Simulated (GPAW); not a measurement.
Runs of GPAW 26.7.0 on ZrS. The structure is cubic, space group Fm-3m (No. 225). The conventional cell has a = 5.250 Å, b = 5.250 Å, c = 5.250 Å, α = 90.00°, β = 90.00°, γ = 90.00°. Zr (site symmetry m-3m) is surrounded by 6 S at 2.62 Å. S (site symmetry m-3m) has 6 Zr at 2.62 Å as nearest neighbours. 

| task | level | potentials or basis | spin | U | fixed moment (μB) | cell | k mesh | smearing | maxiter | U projector left unscaled | mesh off Gamma | optimizer | fmax | other keys | mesh quality | gap on the mesh (eV) | pressure (GPa) | moment (μB) | largest force (eV/Å) |
| --- | --- | --- | --- | --- | --- | --- | --- | --- | --- | --- | --- | --- | --- | --- | --- | --- | --- | --- | --- |
| single point | PBE | GPAW PAW data sets (gpaw-data 1.2.1), pw | off | - | - | atoms moved at random, drawn with an rms of 0.05 Å | 9 × 9 × 9 | fermi-dirac 0.05 eV | 150 | - | - | - | - | - | not flagged | none | -1.9 | - | 0.36 |
| single point | optPBE-vdW | GPAW PAW data sets (gpaw-data 1.2.1), pw | collinear, random start | - | 0.31 | cell strained at random at fixed volume | 8 × 7 × 8 | fermi-dirac 0.05 eV | 75 | - | - | - | - | several, not listed | not flagged | - | - | 0.31 | - |
| relaxation of cell and atoms | rSCAN+D3(BJ)+U | GPAW PAW data sets (gpaw-data 1.2.1), pw | off | Zr d U = 3.5 eV | - | relaxed to 20 GPa | 6 × 6 × 6 | fermi-dirac 0.05 eV | 50 | no | yes | BFGS | 0.05 eV/Å | several, not listed | not flagged | none | 19.9 | - | - |
| single point | PBE | GPAW PAW data sets (gpaw-data 1.2.1), pw | off | - | - | as given | 9 × 9 × 9 | fermi-dirac 0.05 eV | 150 | - | - | - | - | - | not flagged | none | -2.3 | - | - |
| band structure | PBE+D3(BJ)+U | GPAW PAW data sets (gpaw-data 1.2.1), newer versions, pw | collinear, ferromagnetic start | Zr d U = 3 eV | - | as given | 9 × 9 × 9 | fermi-dirac 0.05 eV | 50 | no | yes | - | - | several, not listed | not flagged | - | (a) | 0.00 | - |
| relaxation of cell and atoms | rSCAN | GPAW PAW data sets (gpaw-data 1.2.1), pw | collinear, random start | - | - | relaxed to -2 GPa | 5 × 5 × 5 | fermi-dirac 0.01 eV | 100 | - | yes | BFGS | 0.02 eV/Å | several, not listed | coarse | none | -2.0 | 0.00 | - |
| electrostatic potential | revTPSS+U | GPAW PAW data sets (gpaw-data 1.2.1), newer versions, pw | off | Zr d U = 3.5 eV | - | atoms moved at random, drawn with an rms of 0.05 Å | 5 × 5 × 5 | fermi-dirac 0.05 eV | 60 | no | - | - | - | several, not listed | coarse | none | 1.0 | - | 0.58 |
| single point | vdW-DF2 | GPAW PAW data sets (gpaw-data 1.2.1), pw | collinear, ferromagnetic start | - | - | as given | 9 × 9 × 9 | fermi-dirac 0.05 eV | 150 | - | - | - | - | - | not flagged | none | - | 0.00 | - |

Alike in all rows: cutoff (eV) 600.

Q: Fill in the values left out.

A: (a) -2.8.

Caveats: some runs use coarse meshes; the PAW data sets were made with another functional, which shifts forces and pressure a little (some runs); the real-space grid changes only in steps as the cell moves (some runs); U without spin polarisation on a metal has little footing (some runs); pairwise dispersion overbinds metals, which lowers pressure and volume (some runs); the total moment is fixed, so each spin has its own Fermi level (some runs); each step starts from the last one's moments, so a moment once lost doesn't come back (some runs).

A k mesh can miss the band edges, and the runs leave out spin-orbit coupling on Zr.

A gap of «none» marks a metal or a gap under the smearing width.

Timing: 8 timed runs behind this (inputs of 2 atoms) took 19 s to 5.8 min of wall time each (median 3.6 min), on one thread of Arm Neoverse V1. For example: vdW-DF2 single point, 43 s; PBE single point (2 runs), 19 s to 2.9 min each; PBE+D3(BJ)+U band structure, 3.5 min; optPBE-vdW single point, 3.8 min; rSCAN+D3(BJ)+U cell relaxation, 4.4 min; rSCAN cell relaxation, 5.8 min. Each time covers all that its run computed. The hosts were shared with other jobs.
